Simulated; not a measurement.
BaScO₂F: an elastic constant from a strain scan

Computed with an electronic-structure code, DFT PBE, scalar-relativistic, plane waves, PAW. The runs took a 420 eV cutoff, a Γ-centred 6×6×6 mesh and Gaussian smearing (0.05 eV). No spin polarisation. Energies are free energies at this smearing, counted from the undisturbed cell; pressure is positive in compression.

Reference structure (relaxed at this level; it needn't be the usual structure):

```
Ba Sc O F
1.0
     4.19236    0.00000    0.00000
     0.00000    4.19236    0.00000
     0.00000    0.00000    4.19557
Ba Sc O F
1 1 2 1
Cartesian
  2.0962 2.0962 2.0978
  0.0000 0.0000 0.0000
  2.0962 0.0000 0.0000
  0.0000 2.0962 0.0000
  0.0000 0.0000 2.0978
```

The cell is strained by ε times the Voigt pattern (1, 1, 0, 0, 0, 0) (xx, yy, zz, yz, xz, xy; engineering shear) with fractional coordinates fixed. The cell holds 5 atoms in V0 = 73.74 Å³. The stress column is τ = (1/V0) dE/dε, got from the stress tensor σ (compression positive) at each point as −det(1 + εP) σ : P(1 + εP)⁻¹, with P the pattern as a tensor.

```
      ε  ΔE (meV/atom)  τ (GPa)
-0.0400         51.611  -29.967
-0.0300         28.031  -21.359
-0.0200         12.046  -13.534
-0.0100          2.899   -6.438
 0.0000          0.000    0.004
 0.0100          2.713    5.846
 0.0200         10.574   11.142
 0.0300         23.058   15.947
 0.0350         30.910   18.173
 0.0400              ?        ?
```

Question: Which combination of elastic constants does this scan measure, and how large is it?

Answer: For small ε, τ = τ0 + Kε with K = pᵀCp, which for this pattern is C11 + C22 + 2 C12 in the Cartesian frame shown. The parabola through τ at ε = -0.0100, 0 and 0.0100 has slope K = 614 GPa at zero. The energies per cell, E = NΔE, of the same two points give K = 2[E(ε₊)/ε₊ − E(ε₋)/ε₋]/[(ε₊ − ε₋)V0] = 610 GPa, in agreement.

Question: Predict the withheld row at ε = 0.0400 from the harmonic law, and compare.

Answer: ΔE = V0(τ0 ε + Kε²/2)/N = 45.245 meV/atom and τ = 24.57 GPa. The calculation gives 39.781 meV/atom and 20.29 GPa: the energy lies 12 % below the harmonic value, as bonds soften when stretched.

Cost: 10 runs of about 0.41 core-minutes in all, on Intel Xeon 6975P-C (Granite Rapids) (shared hosts).